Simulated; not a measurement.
LDA, PBE, PBEsol and r²SCAN on CaPd

```xyz
2
Lattice="3.5057 0.0000 0.0000 0.0000 3.5057 0.0000 0.0000 0.0000 3.5057" Properties=species:S:1:pos:R:3 pbc="T T T"
Ca    0.0000    0.0000    0.0000
Pd    1.7528    1.7528    1.7528
```

Atoms are numbered in the order listed.

Structure from Materials Project entry mp-213 (possibly hypothetical), not relaxed further.

Spin polarisation is left out, and whether a magnetic state lies lower isn't shown here.

One fixed cell is solved with several functionals by full-potential LAPW, scalar-relativistically. A positive pressure means that the functional wants a larger cell.

Settings: a Γ-centred 12×12×12 k mesh, Fermi–Dirac smearing of 0.05 eV, basis error target 0.25 meV/atom, no spin polarisation.

| setting | P (GPa) | lowest level at Γ above −25 eV, from the valence-band top or, without a gap, the Fermi level (eV) |
| --- | --- | --- |
| PBEsol | -1.93 | -21.25 |
| LDA | ? | -21.19 |
| r²SCAN | -0.09 | -22.41 |
| PBE | 1.56 | ? |

Q: What belongs in the row "PBE", column "lowest level at Γ above −25 eV, from the valence-band top or, without a gap, the Fermi level (eV)"?

A: -21.45.

Q: What belongs in the row "LDA", column "P (GPa)"?

A: -4.92.

Cost: 4 timed runs behind this (inputs of 2 atoms) took 24 to 32 s of wall time each, on one thread of Arm Neoverse V1 (where recorded). Some hosts were shared, so the times are rough. The program was a development build.
